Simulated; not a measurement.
**K₂AgPdF₆: a fit and a missing row**

K₂AgPdF₆, Fm-3m, a = 8.752 Å. The structure is a Materials Project entry; whether it is the stable form wasn't checked. The program: PBE, PAW, 420 eV, Γ-centred 8×8×8 mesh on 10 atoms, Gaussian smearing 0.10 eV; collinear spin, largest moment 0.7 μB. Shape and atoms are relaxed at each volume; pressure is positive in compression.

```tsv
V (Å³/atom)	P (GPa)
15.251	6.44
15.754	3.85
16.257	1.72
16.760	-0.02
17.262	-1.42
17.765	-2.55
18.436	?
```

Problem. Take V0 = 16.760 Å³/atom, count pressures from its P0 = -0.02 GPa, fit the third-order Birch–Murnaghan form to the other rows, and predict the missing pressure.

Solution. With the Eulerian strain f = ½[(V0/V)^(2/3) − 1] and y = (P − P0)/[3f(1 + 2f)^(5/2)], the form is the line y = B0 + 1.5 B0 (B0′ − 4) f. Rows (f, y): 0.03246, 56.7; 0.02107, 55.2; 0.01026, 53.7; -0.00974, 50.3; -0.01904, 48.8. Means f = 0.007002, y = 52.940; Σ(Δf)² = 0.001815, ΣΔfΔy = 0.2820; the slope is their ratio. y = 51.85 + 155.4 f GPa, so B0 = 51.9 GPa and B0′ = 4 + 2 × (155.4)/(3 × 51.85) = 6.00. At V = 18.436, f = -0.03078, y = 47.07 and P = -3.73 GPa. The run gave -3.67 GPa, so the fit is 0.06 GPa too low, a small miss on the scale of the series. The form still works here, 27 % of the fitted range beyond its end.

Cost: 7 runs of about 33 core-minutes in all, on AMD EPYC (Zen 3) (shared hosts).